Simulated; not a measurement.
## ZrGe₂ from LDA upwards

The starting cell is an entry of the Crystallography Open Database (1957):

```
Zr Ge
1.0
     1.89465   -7.48750    0.00000
     1.89465    7.48750    0.00000
     0.00000    0.00000    3.76060
Zr Ge
2 4
Direct
  0.89400 0.10600 0.25000
  0.10600 0.89400 0.75000
  0.25000 0.75000 0.25000
  0.75000 0.25000 0.75000
  0.55900 0.44100 0.25000
  0.44100 0.55900 0.75000
```

Atoms and cell were relaxed at zero pressure with plane-wave PAW DFT (one set of PAW datasets, made under PBE, for all functionals; 420 eV; 6×6×6 Γ-centred mesh, fermi-dirac occupations of width 0.100 eV; no spin polarisation, no spin-orbit coupling, no dispersion correction), keeping the symmetry (Cmcm, No. 63).

Question: What cells and energies do LDA, PBEsol, PBE give?

Answer: The relaxed conventional cells:

```
functional  a (Å)   b (Å)  c (Å)  volume (Å³/atom)  formation energy (eV/atom)
       LDA  3.776  14.791  3.728             17.35                      -0.715
    PBEsol  3.810  14.875  3.760             17.76                      -0.704
       PBE  3.860  15.097  3.804             18.47                      -0.611
 the entry  3.789  14.975  3.761             17.78                           –
```

LDA gives the smallest volume and PBE the largest, 6.5 % more, the usual order, since LDA overbinds and PBE's gradient terms loosen the lattice. Against the entry's volume: LDA -2.4 %, PBEsol -0.2 %, PBE +3.9 %. No verdict is drawn from this: the entry is old or was flagged in a check, so the entry may be off as well as the functionals. The formation energies span 0.10 eV an atom, lowest under LDA.

Caveats: each relaxation keeps the start's symmetry, so a distorted cell may lie lower; computed cells are at 0 K with fixed nuclei, while the entry holds thermal expansion, often some tenths of a per cent in volume and more in soft crystals; formation energies are at zero smearing against the elements' usual phases under the same functional, gases as free molecules, uncorrected.

Cost: 4 timed runs behind this (inputs of 6 atoms) needed 64 to 66 s of wall time each, on 2 threads of Arm Neoverse V1. Launch command: `dft run input.yaml --threads 2 --pin off --max-ram 5632MiB --backend cpu --events-out ev --progress --plain --runs-dir out`. The hosts were shared, so the times are rough. The program was a development build.
